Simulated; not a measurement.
Input and command of a calculation (plane waves; scalar-relativistic PAW potentials unless the input names others):

```yaml
crystal:
  lattice:
    - [0.0, 3.0715914671, 3.0715914671]
    - [3.0715914671, 0.0, 3.0715914671]
    - [3.0715914671, 3.0715914671, 0.0]
  atoms:
    - { symbol: Hg, position: [0.0, 0.0, 0.0] }
    - { symbol: Te, position: [0.5, 0.5, 0.5] }
basis:
  ecutwfc: 420
kpoints:
  mp-grid: { grid: [12, 12, 12] }
hamiltonian:
  xc: pbe
scf:
  occupations: { method: gaussian, width: 0.1 }
  max_iter: 80
output:
  forces: true
  eigenvalues: true
  stress: true
```

```bash
dft run input.yaml --threads 1 --pin off --max-ram 2560MiB --backend cpu --events-out ev --progress --plain --runs-dir out
```

Question: What will the program do with this input?

Answer: The program refuses it, because of a misspelt key (the key kpoints.mp_grid typed as mp-grid). With the key spelt rightly it is accepted.

Abridged log:
```
Error: YAML parse error: error: line 12 column 3: unknown field `mp-grid`, expected one of mp_grid, list, band_path, initial_grid, further_shifts
  --> <input>:12:3
   |
10 |   ecutwfc: 420
11 | kpoints:
12 |   mp-grid: { grid: [12, 12, 12] }
   |   ^ unknown field `mp-grid`, expected one of mp_grid, list, band_path, initial_grid, further_shifts
13 | hamiltonian:
14 |   xc: pbe
   |
```